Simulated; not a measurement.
## Band structure of Cs

```
Cs
1.0
     3.01901   -4.33813    0.00000
     3.01901    4.33813    0.00000
    -2.57494    0.00000    4.41389
Cs
1
Direct
  0.00000 0.00000 0.50000
```

The cell is the one relaxed in the Materials Project (mp-1096915), not relaxed further here; entries there can be hypothetical.

No spin–orbit coupling, which matters for the heavy atoms here.

All numbers below come from an electronic-structure code, DFT, r2SCAN, all-electron LAPW, scalar-relativistic.

Sampling and basis: a Γ-centred 9×9×9 k mesh, Fermi–Dirac smearing of 0.08 eV, basis error target 1 meV/atom, no spin polarisation.

Points in fractions of the reciprocal vectors of this cell: Γ (0, 0, 0), Y (-0.5, 0.5, 0), M (-0.5, 0.5, 0.5), A (0, 0, 0.5), L2 (-0.5, 0, 0.5), V2 (-0.5, 0, 0). The path joins them by straight lines in the order Γ–Y–M–A–Γ–L2–Γ–V2; legs that retrace an earlier one aren't tabulated. Energies are in eV from the Fermi level.

Problem. Metal or insulator at this level of theory?

Solution. No gap opens: metallic or semimetallic.

Problem. Tabulate bands 7 to 12, counted from the lowest band of the run, along the path.

Solution. 
```json
{"k (1/Å)": "0.00", "point": "Γ", "band 7": "-11.18", "band 8": "-11.18", "band 9": "-11.18", "band 10": "-1.78", "band 11": "2.54", "band 12": "2.70"}
{"k (1/Å)": "0.18", "point": "", "band 7": "-11.20", "band 8": "-11.19", "band 9": "-11.18", "band 10": "-1.60", "band 11": "2.46", "band 12": "2.64"}
{"k (1/Å)": "0.36", "point": "", "band 7": "-11.25", "band 8": "-11.20", "band 9": "-11.18", "band 10": "-1.09", "band 11": "1.86", "band 12": "2.25"}
{"k (1/Å)": "0.54", "point": "", "band 7": "-11.30", "band 8": "-11.22", "band 9": "-11.18", "band 10": "-0.40", "band 11": "1.21", "band 12": "1.99"}
{"k (1/Å)": "0.72", "point": "Y", "band 7": "-11.32", "band 8": "-11.23", "band 9": "-11.18", "band 10": "0.10", "band 11": "0.80", "band 12": "1.88"}
{"k (1/Å)": "0.90", "point": "", "band 7": "-11.32", "band 8": "-11.23", "band 9": "-11.19", "band 10": "0.26", "band 11": "0.77", "band 12": "2.03"}
{"k (1/Å)": "1.08", "point": "", "band 7": "-11.30", "band 8": "-11.26", "band 9": "-11.22", "band 10": "0.62", "band 11": "0.70", "band 12": "2.23"}
{"k (1/Å)": "1.26", "point": "", "band 7": "-11.29", "band 8": "-11.29", "band 9": "-11.24", "band 10": "0.64", "band 11": "0.74", "band 12": "2.53"}
{"k (1/Å)": "1.44", "point": "M", "band 7": "-11.31", "band 8": "-11.28", "band 9": "-11.25", "band 10": "0.61", "band 11": "0.69", "band 12": "3.08"}
{"k (1/Å)": "1.62", "point": "", "band 7": "-11.31", "band 8": "-11.27", "band 9": "-11.24", "band 10": "0.62", "band 11": "0.75", "band 12": "2.57"}
{"k (1/Å)": "1.80", "point": "", "band 7": "-11.32", "band 8": "-11.23", "band 9": "-11.23", "band 10": "0.64", "band 11": "0.64", "band 12": "2.25"}
{"k (1/Å)": "1.98", "point": "", "band 7": "-11.33", "band 8": "-11.22", "band 9": "-11.20", "band 10": "0.26", "band 11": "0.69", "band 12": "2.10"}
{"k (1/Å)": "2.16", "point": "A", "band 7": "-11.33", "band 8": "-11.21", "band 9": "-11.18", "band 10": "0.08", "band 11": "0.71", "band 12": "1.94"}
{"k (1/Å)": "2.34", "point": "", "band 7": "-11.31", "band 8": "-11.21", "band 9": "-11.18", "band 10": "-0.44", "band 11": "1.16", "band 12": "2.03"}
{"k (1/Å)": "2.52", "point": "", "band 7": "-11.26", "band 8": "-11.20", "band 9": "-11.18", "band 10": "-1.12", "band 11": "1.81", "band 12": "2.27"}
{"k (1/Å)": "2.69", "point": "", "band 7": "-11.20", "band 8": "-11.19", "band 9": "-11.18", "band 10": "-1.60", "band 11": "2.40", "band 12": "2.56"}
{"k (1/Å)": "2.87", "point": "Γ", "band 7": "-11.18", "band 8": "-11.18", "band 9": "-11.18", "band 10": "-1.78", "band 11": "2.54", "band 12": "2.70"}
{"k (1/Å)": "3.06", "point": "", "band 7": "-11.20", "band 8": "-11.19", "band 9": "-11.18", "band 10": "-1.58", "band 11": "2.56", "band 12": "2.73"}
{"k (1/Å)": "3.25", "point": "", "band 7": "-11.26", "band 8": "-11.21", "band 9": "-11.18", "band 10": "-1.04", "band 11": "2.02", "band 12": "2.21"}
{"k (1/Å)": "3.44", "point": "", "band 7": "-11.32", "band 8": "-11.23", "band 9": "-11.18", "band 10": "-0.31", "band 11": "1.36", "band 12": "1.90"}
{"k (1/Å)": "3.63", "point": "L2", "band 7": "-11.34", "band 8": "-11.24", "band 9": "-11.18", "band 10": "0.17", "band 11": "1.01", "band 12": "1.78"}
{"k (1/Å)": "4.38", "point": "Γ", "band 7": "-11.18", "band 8": "-11.18", "band 9": "-11.18", "band 10": "-1.78", "band 11": "2.54", "band 12": "2.70"}
{"k (1/Å)": "4.56", "point": "", "band 7": "-11.20", "band 8": "-11.19", "band 9": "-11.18", "band 10": "-1.61", "band 11": "2.39", "band 12": "2.45"}
{"k (1/Å)": "4.73", "point": "", "band 7": "-11.25", "band 8": "-11.20", "band 9": "-11.18", "band 10": "-1.13", "band 11": "1.75", "band 12": "2.12"}
{"k (1/Å)": "4.91", "point": "", "band 7": "-11.29", "band 8": "-11.21", "band 9": "-11.18", "band 10": "-0.46", "band 11": "1.10", "band 12": "1.88"}
{"k (1/Å)": "5.08", "point": "V2", "band 7": "-11.31", "band 8": "-11.21", "band 9": "-11.18", "band 10": "0.05", "band 11": "0.65", "band 12": "1.80"}
```

Run time: the run behind this took 15 s of wall time on one thread (processor not recorded). The program was a development build.
